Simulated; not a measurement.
TiSe, 4 atoms in the cell. The structure is tetragonal, space group P4/nmm (No. 129). The conventional cell has a = 4.178 Å, b = 4.178 Å, c = 5.984 Å, α = 90.00°, β = 90.00°, γ = 90.00°. Around Se (site symmetry 4mm) lie 4 Ti at 2.53 Å. Ti (site symmetry -4m2) has 4 Se at 2.53 Å as nearest neighbours. The cell comes from a database or a generator and needn't be the stable form of this composition.

| Item | Value |
| --- | --- |
| Program | unnamed code |
| Task | single point |
| Functional | HSE06 form with a typed share of exact exchange |
| Potentials or basis | built-in PAW |
| Cutoff | 420 eV (not typed: the program's choice for these potentials) |
| k mesh | 4 × 4 × 3 |
| Occupations | fermi-dirac, width 0.05 eV |
| Spin | no spin polarisation |
| Screening (1/Å) | 0.1 |
| Share of exact exchange | 0.25 |

Potentials or basis: built-in PAW.

Launch:

```bash
$ dft run input.yaml --threads 2 --pin off --max-ram 5632MiB --backend cpu --events-out ev --progress --plain --runs-dir out
```

Hardware: 2 threads of Intel(R) Xeon(R) 6975P-C (Granite Rapids), on a shared host.

Problem. Estimate the wall time of this run.

Solution. It took 35 s on 2 threads of Intel(R) Xeon(R) 6975P-C (Granite Rapids) (shared host), peak memory 1.6 GiB. Counts: scf iterations 27, plane waves 1989, k points 12, bands 34.
